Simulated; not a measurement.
# P2W (Cmc2_1): relaxation of cell and atoms with LDA

Aim: the relaxation of cell and atoms of P2W with LDA.

All numbers are computed with an electronic-structure code; they aren't measurements. Logs are shortened: lines on timing, memory, paths and dates and some standing lists are left out, and cuts for length are marked.

## Step 1: The crystal as given

It takes space group Cmc2_1 (No. 36, orthorhombic). Conventional cell: a = 3.165 Å, b = 11.160 Å, c = 4.973 Å, α = 90.00°, β = 90.00°, γ = 90.00°. W (site symmetry m) is surrounded by 7 P at 2.48 to 2.49 Å. Around P (site symmetry m) lie 1 P at 2.15 Å. Around P (site symmetry m) lie 1 P at 2.15 Å.

## Step 2: Relaxation of cell and atoms, LDA

input.yaml reads:

```yaml
crystal:
  lattice:
    - [1.58245, -5.57995, 0.0]
    - [1.58245, 5.57995, 0.0]
    - [0.0, 0.0, 4.9732]
  atoms:
    - { symbol: W, position: [0.09314, 0.90686, 0.5] }
    - { symbol: W, position: [0.90686, 0.09314, 0.0] }
    - { symbol: P, position: [0.298, 0.702, 0.3003] }
    - { symbol: P, position: [0.702, 0.298, 0.8003] }
    - { symbol: P, position: [0.4299, 0.5701, 0.6167] }
    - { symbol: P, position: [0.5701, 0.4299, 0.1167] }
hamiltonian:
  xc: lda
  pseudopotentials: { kind: paw }
kpoints:
  mp_grid: { grid: [9, 9, 6] }
scf:
  occupations: { method: fermi_dirac, width: 0.05 }
output:
  forces: true
  stress: true
  eigenvalues: true
relax:
  f_tol: 0.01
  max_steps: 40
  cell: { stress_tol: 0.05 }
```

Potentials or basis: built-in PAW.

Command:

```console
$ dft run input.yaml --threads 2 --pin off --max-ram 5632MiB --backend cpu --events-out ev --progress --plain --runs-dir out
```

Log:

```text
Warning: RAYON_NUM_THREADS=2 ignored (pool sized by the plan → 2); use --threads N
Engine: dft, aarch64-unknown-linux-gnu
Pseudopotentials: kind: paw
Pseudopotential: W, paw, valence charge 14, recommended cutoff 420 eV (normal), W.paw
Pseudopotential: P, paw, valence charge 5, recommended cutoff 420 eV (normal), P.paw
Functional definition: SPW92
  exchange = slater_x
  correlation = pw_c
Crystal: 6 atoms, lattice volume = 87.827 Å³
Basis set: ecut = 420 eV, 1735 PW (Γ)
Bands: 30, of which v1, the nominal top of the filled ones, is band 24 counted from 1 (23 counted from 0)
Symmetry: 4 space group operations
Space group: Cmc21 (ITA 36), of the structure as read, at distance tolerance 4.4e-5 Å
k-points: 100 of 486 (time reversal used)
Non-local potential: W, projectors of the file, l = 0: 3, l = 1: 2, l = 2: 2, l = 3: 1
Non-local potential: P, projectors of the file, l = 0: 2, l = 1: 2, l = 2: 2
PAW form: soft (Blöchl's): semilocal exchange-correlation on the pseudo side does not see the compensation charge
PAW frozen core: W, regenerated for the run's functional, and the local potential with it (the file was generated under x = pbe(κ = 0.804, μ = 0.2195149727645171), c = pbe(β = 0.06672455060314922))
PAW frozen core: P, regenerated for the run's functional, and the local potential with it (the file was generated under x = pbe(κ = 0.804, μ = 0.2195149727645171), c = pbe(β = 0.06672455060314922))
PAW one-centre angular grid: W, 590 points (default); XC on 64 Gauss nodes
PAW one-centre angular grid: P, 110 points (default); XC on 64 Gauss nodes
Initial density: superposition of atomic densities (neutral atoms: chi_scale 0, normalization atom), corrected by the library's trained network
Initial wavefunctions: pseudopotential atomic-orbital guess
Functional: x = slater, c = lda
SCF iter   1: F=—  HF=-23166.583674 eV  |F-HF|=—  |Δ(HF+E_count)|=         —  Δρ=9.95e-3  dr2=1.16e-1  ethr=1.77e-3  ⟨swp⟩=6.4  Hψ=14930  notcnv=0
preconditioner: auto → Kerker (q_TF=auto, 2.467 Å⁻¹)  [metal: Δε(μ)=0.030 eV  Ē_g=7.917 eV  σ=0.050 eV  W_gap=0.14  n_scr=22 (ndim 8)  ℏωp=22.4 eV  f_vac=0.000  D(μ)=1.01/eV (n_scr^D=4)]
SCF iter   2: F=—  HF=-23166.563317 eV  |F-HF|=—  |Δ(HF+E_count)|=   2.04e-2  Δρ=4.37e-3  dr2=1.18e-2  ethr=2.41e-4  ⟨swp⟩=2.0  Hψ=4436  notcnv=0  defer=64
SCF iter   3: F=—  HF=-23166.561241 eV  |F-HF|=—  |Δ(HF+E_count)|=   2.08e-3  Δρ=1.60e-3  dr2=1.53e-3  ethr=2.46e-5  ⟨swp⟩=2.8  Hψ=4265  notcnv=0  defer=64
SCF iter   4: F=—  HF=-23166.560921 eV  |F-HF|=—  |Δ(HF+E_count)|=   3.20e-4  Δρ=1.71e-4  dr2=2.60e-5  ethr=3.19e-6  ⟨swp⟩=2.2  Hψ=4234  notcnv=0  defer=64
SCF iter   5: F=—  HF=-23166.560914 eV  |F-HF|=—  |Δ(HF+E_count)|=   6.05e-6  Δρ=3.68e-5  dr2=1.75e-6  ethr=5.42e-8  ⟨swp⟩=2.4  Hψ=4557  notcnv=0  defer=64
SCF iter   6: F=-23166.560914 eV  HF=-23166.560914 eV  |F-HF|=4.66e-8  |Δ(HF+E_count)|=   2.48e-7  Δρ=8.22e-6  dr2=8.68e-8  ethr=2.08e-10  ⟨swp⟩=6.5  Hψ=15087  notcnv=0
SCF 1 converged in 6 iterations: F = -23166.560914 eV  dr2 = 8.68e-8
relax step   1: F+E_penalty+E_count = -23166.56091417 eV  Δ(F+E_penalty+E_count) = +0.000e0 eV  max|allowed force component| = 1.729e-1 eV/Å  Δτ_max = 0.0000 Å  P = -5.292 GPa  Ω = 87.827 Å³  (6 SCF iters, dr2 threshold 1.00e-7 eV, accepted)
Crystal: 6 atoms, lattice volume = 84.372 Å³
Basis set: ecut = 420 eV, 1643 PW (Γ)
Initial density: handed on by an earlier stage of this run
Initial wavefunctions: those handed on with the density
iter 1 solved again at ethr=4.60e-5 eV; its pass at ethr=3.10e-3 eV (dr2=2.21e-2 eV) is discarded
SCF iter   1: F=—  HF=-23166.593430 eV  |F-HF|=—  |Δ(HF+E_count)|=         —  Δρ=3.80e-3  dr2=2.32e-2  ethr=4.60e-5  ⟨swp⟩=1.1  Hψ=15908  notcnv=0
preconditioner: auto → Kerker (q_TF=auto, 2.484 Å⁻¹)  [metal: Δε(μ)=0.043 eV  Ē_g=8.198 eV  σ=0.050 eV  W_gap=0.21  n_scr=22 (ndim 8)  ℏωp=22.9 eV  f_vac=0.000  D(μ)=1.00/eV (n_scr^D=4)]
SCF iter   2: F=—  HF=-23166.589340 eV  |F-HF|=—  |Δ(HF+E_count)|=   4.09e-3  Δρ=1.92e-3  dr2=4.79e-3  ethr=4.60e-5  ⟨swp⟩=2.1  Hψ=3883  notcnv=0
SCF iter   3: F=—  HF=-23166.588047 eV  |F-HF|=—  |Δ(HF+E_count)|=   1.29e-3  Δρ=6.27e-4  dr2=6.10e-4  ethr=9.97e-6  ⟨swp⟩=2.2  Hψ=4594  notcnv=0
[... 25 lines left out ...]
Crystal: 6 atoms, lattice volume = 85.594 Å³
iter 1 solved again at ethr=2.97e-9 eV; its pass at ethr=3.10e-3 eV (dr2=1.43e-6 eV) is discarded
SCF iter   1: F=—  HF=-23166.601499 eV  |F-HF|=—  |Δ(HF+E_count)|=         —  Δρ=4.37e-5  dr2=1.83e-6  ethr=2.97e-9  ⟨swp⟩=3.0  Hψ=15761  notcnv=0
preconditioner: auto → Kerker (q_TF=auto, 2.478 Å⁻¹)  [metal: Δε(μ)=0.057 eV  Ē_g=8.122 eV  σ=0.050 eV  W_gap=0.27  n_scr=22 (ndim 8)  ℏωp=22.7 eV  f_vac=0.000  D(μ)=1.00/eV (n_scr^D=4)]
SCF iter   2: F=—  HF=-23166.601498 eV  |F-HF|=—  |Δ(HF+E_count)|=   4.14e-7  Δρ=2.48e-5  dr2=6.05e-7  ethr=2.97e-9  ⟨swp⟩=1.4  Hψ=3483  notcnv=0
SCF iter   3: F=-23166.601498 eV  HF=-23166.601498 eV  |F-HF|=6.00e-9  |Δ(HF+E_count)|=   2.05e-7  Δρ=3.17e-6  dr2=9.93e-9  ethr=6.85e-11  ⟨swp⟩=3.8  Hψ=12626  notcnv=0
SCF 5 converged in 3 iterations: F = -23166.601498 eV  dr2 = 9.93e-9
relax step   5: F+E_penalty+E_count = -23166.60149822 eV  Δ(F+E_penalty+E_count) = -2.126e-5 eV  max|allowed force component| = 6.354e-3 eV/Å  Δτ_max = 0.0002 Å  P = -0.010 GPa  Ω = 85.594 Å³  energy of the carried Pulay correction = +7.994e-4 eV  (3 SCF iters, dr2 threshold 3.29e-8 eV, accepted)
Initial wavefunctions: pseudopotential atomic-orbital guess (no wavefunctions were taken with the density)
iter 1 solved again at ethr=1.02e-7 eV; its pass at ethr=3.10e-3 eV (dr2=4.88e-5 eV) is discarded
SCF iter   1: F=—  HF=-23166.600782 eV  |F-HF|=—  |Δ(HF+E_count)|=         —  Δρ=3.84e-5  dr2=1.51e-7  ethr=1.02e-7  ⟨swp⟩=3.2  Hψ=22709  notcnv=0
SCF iter   2: F=—  HF=-23166.600785 eV  |F-HF|=—  |Δ(HF+E_count)|=   2.82e-6  Δρ=2.01e-5  dr2=4.11e-8  ethr=3.15e-10  ⟨swp⟩=2.0  Hψ=5264  notcnv=0
SCF iter   3: F=—  HF=-23166.600785 eV  |F-HF|=—  |Δ(HF+E_count)|=   3.33e-8  Δρ=8.68e-7  dr2=4.72e-10  ethr=8.56e-11  ⟨swp⟩=2.0  Hψ=4718  notcnv=0
SCF iter   4: F=-23166.600785 eV  HF=-23166.600785 eV  |F-HF|=2.55e-11  |Δ(HF+E_count)|=  4.00e-11  Δρ=2.39e-7  dr2=4.51e-11  ethr=1.00e-12  ⟨swp⟩=6.3  Hψ=12856  notcnv=0
SCF 6 converged in 4 iterations: F = -23166.600785 eV  dr2 = 4.51e-11
relax step   6: F+E_penalty+E_count = -23166.60078506 eV  Δ(F+E_penalty+E_count) = +7.132e-4 eV  max|allowed force component| = 6.316e-3 eV/Å  Δτ_max = 0.0000 Å  P = -0.020 GPa  Ω = 85.594 Å³  stress off target by 4.47e-2 GPa  SCF on the basis re-selected at this cell (its energy is not comparable with the rows above)  (4 SCF iters)
basis re-selected at this cell: Δ(F+E_penalty+E_count) = +7.132e-4 eV, ΔP = -0.010 GPa vs the last step (what re-selecting the basis moved, of the pressure what is left beyond the Pulay correction that the steps carried, after the strain that the cell walked since its last selection, with what the two solves' SCF thresholds leave and, on support functions, any second-order correction that the steps lacked; it is no measure of the basis error at this ecutwfc). This SCF's stress stands 4.47e-2 GPa from its target on what of the cell is left free (relax.cell.stress_tol is 5.00e-2 GPa) and its largest allowed force component is 6.32e-3 eV/Å (relax.f_tol is 1.00e-2 eV/Å): within both
SCF converged after 4 iterations
Free energy (F): -23166.600785 eV
Harris-Foulkes:  -23166.600785 eV  (|F-HF|=2.55e-11)
Internal energy: -23166.592493 eV  (E = F + TS)
E sigma→0 (E₀):  -23166.596639 eV
Entropy (-TS):   -0.008292 eV (-1.382 meV/atom)
Fermi energy:    15.709613 eV
--- Per-component energies (eV) ---
  E_band       = -186.945923
  E_kinetic    = 1205.422699
  E_local      = -2089.912369  (includes V_loc(G=0)·N_el)
  E_nonlocal   = 152.689442
  E_hartree    = 786.858811
  E_xc         = -784.208255
  E_vxc        = -733.611388  (∫ρ·V_xc dr)
  E_paw        = -18780.634934  (= ΣΔE_a)
  E_vpaw       = -295.251930  (= ΣTr[D̂ρ^β])
  E_aug_tail   = -0.000112  (compensation charges beyond the density's cutoff)
  E_ewald      = -3657.843488
  E_core_change = 1.035712  (= ΣΔE_core)
  E_smearing   = -0.008292  (= −TS)
  E_closure    = 0.000000  (closes the sum)
  Σ components = -23166.600785   (vs F -23166.600785, Δ=0.00e0)
--- Forces (eV/Å), atoms counted from 1 ---
  atom   1  W     -0.00000000    -0.00115921    -0.00631587
  atom   2  W      0.00000000     0.00115921    -0.00631587
  atom   3  P      0.00000000    -0.00082857     0.00455819
  atom   4  P     -0.00000000     0.00082857     0.00455819
  atom   5  P      0.00000000     0.00395096     0.00175674
  atom   6  P     -0.00000000    -0.00395096     0.00175674
  max |Σ_I F_I| component: 1.87e-6 eV/Å
--- Stress (GPa, compression-positive) ---
        0.000241      -0.000000      -0.000000
       -0.000000      -0.015598       0.000000
       -0.000000       0.000000      -0.044719
  P = ⅓ Tr σ = -0.0200 GPa (-0.200 kbar)
--- Band table (eV; the first three rows and the last of 100) ---
  k-point 0: bands = ["-58.2347", "-58.2274", "-22.5882", "-22.5882", "-22.5682", "-22.5360", "-22.4663", "-22.4522", "0.2510", "3.1035", "5.2629", "6.0249", "8.1048", "9.0229", "10.1868", "10.8471", "11.5479", "13.0475", "13.0915", "13.1473", "13.5143", "14.1276", "14.4300", "14.7936", "15.9960", "17.0542", "17.0793", "17.7508", "18.6204", "19.8529"]
  k-point 1: bands = ["-58.2342", "-58.2279", "-22.5869", "-22.5868", "-22.5695", "-22.5426", "-22.4627", "-22.4513", "0.4248", "3.0066", "5.3008", "5.4919", "8.4218", "9.2430", "9.2594", "11.5609", "11.8853", "12.6616", "12.8820", "13.2114", "14.0815", "14.1903", "14.3927", "15.1204", "16.1426", "17.0641", "17.2048", "18.0468", "18.4560", "19.6157"]
  k-point 2: bands = ["-58.2329", "-58.2292", "-22.5831", "-22.5819", "-22.5732", "-22.5571", "-22.4559", "-22.4502", "0.9266", "2.5107", "5.1209", "5.3509", "8.0160", "8.2471", "10.6091", "11.9718", "12.3443", "12.3939", "12.4918", "13.2360", "14.3802", "14.4564", "14.8852", "15.5619", "16.4457", "16.9296", "17.4755", "18.0799", "18.7229", "19.6033"]
  k-point 99: bands = ["-58.2311", "-58.2311", "-22.5781", "-22.5781", "-22.5766", "-22.5766", "-22.4466", "-22.4466", "2.2700", "2.2700", "3.7382", "3.7382", "9.7907", "9.7907", "11.2442", "11.2442", "12.4911", "12.4911", "12.6080", "12.6080", "13.9212", "13.9212", "14.5575", "14.5575", "16.7341", "16.7341", "18.5333", "18.5333", "18.8515", "18.8515"]
--- Relaxed structure (5 steps of the walk, 5 accepted, 1 SCFs on fresh bases) ---
  F+E_penalty+E_count = -23166.60078506 eV   max|allowed force component| = 6.316e-3 eV/Å   (the final SCF, on the basis selected at the relaxed cell)
  cell:  # Å, volume = 85.5936 Å³
    - [1.5673977166299744, -5.540297499806528, -4.8848226746073165e-18]
    - [1.5673977166299744, 5.540297499806528, -4.8848226746073165e-18]
    - [-1.5351638361627293e-17, 0.0, 4.92832162761091]
  atoms:
    - { symbol: W, position: [0.09324471752371338, 0.9067552824762866, 0.5001816605054584] }
    - { symbol: W, position: [0.9067552824762866, 0.09324471752371338, 0.00018166050545847203] }
    - { symbol: P, position: [0.2970479150558708, 0.7029520849441291, 0.29931581162117077] }
    - { symbol: P, position: [0.7029520849441291, 0.2970479150558708, 0.7993158116211708] }
    - { symbol: P, position: [0.4299494484220448, 0.5700505515779554, 0.6175025278733708] }
    - { symbol: P, position: [0.5700505515779554, 0.4299494484220448, 0.11750252787337076] }
```

It took 79 s on 2 threads of Arm Neoverse V1, shared host; peak memory 0.49 GiB.

Results:

```
Free energy                            : -23166.6008 eV
Relaxed volume                         : 14.27 Å³/atom
Relaxed cell                           : a = 5.758 Å, b = 5.758 Å, c = 4.928 Å, α = 90.00°, β = 90.00°, γ = 148.41°
Space group after relaxing (to 0.05 Å) : Cmc2_1 (No. 36)
Energy gained by relaxing              : 6.6 meV/atom
Ionic steps                            : 6
Pressure after relaxing                : 0.0 GPa
Largest force after relaxing           : 0.006 eV/Å
Band gap on the k mesh                 : none (metal or under the smearing width)
```

Forces on the atoms (eV/Å):
```
W    0.000 -0.001 -0.006
W    0.000  0.001 -0.006
P    0.000 -0.001  0.005
P    0.000  0.001  0.005
P    0.000  0.004  0.002
P    0.000 -0.004  0.002
```

Step by step:
| step | energy change (eV) | largest force (eV/Å) | volume (Å³) |
| --- | --- | --- | --- |
| 1 | 0.0000 | 0.2418 | 87.83 |
| 2 | -0.0270 | 0.1589 | 84.37 |
| 3 | -0.0404 | 0.0280 | 85.64 |
| 4 | -0.0406 | 0.0116 | 85.61 |
| 5 | -0.0406 | 0.0065 | 85.59 |
| 6 | -0.0399 | 0.0064 | 85.59 |

Final structure:
```xyz
6
Lattice="1.5674 -5.5403 0.0000 1.5674 5.5403 0.0000 0.0000 0.0000 4.9283" Properties=species:S:1:pos:R:3 pbc="T T T"
W     1.5674    4.5071    2.4651
W     1.5674   -4.5071    0.0009
P     1.5674    2.2488    1.4751
P     1.5674   -2.2488    3.9393
P     1.5674    0.7762    3.0433
P     1.5674   -0.7762    0.5791
```

Caveat: the plane-wave basis is chosen anew once the cell has moved, so the energies of steps on either side of that aren't comparable; the PAW data sets come from PBE, with cores solved anew for the run's functional, which leaves a small shift of forces and pressure. The run has no spin-orbit coupling, so splittings on W are missing.
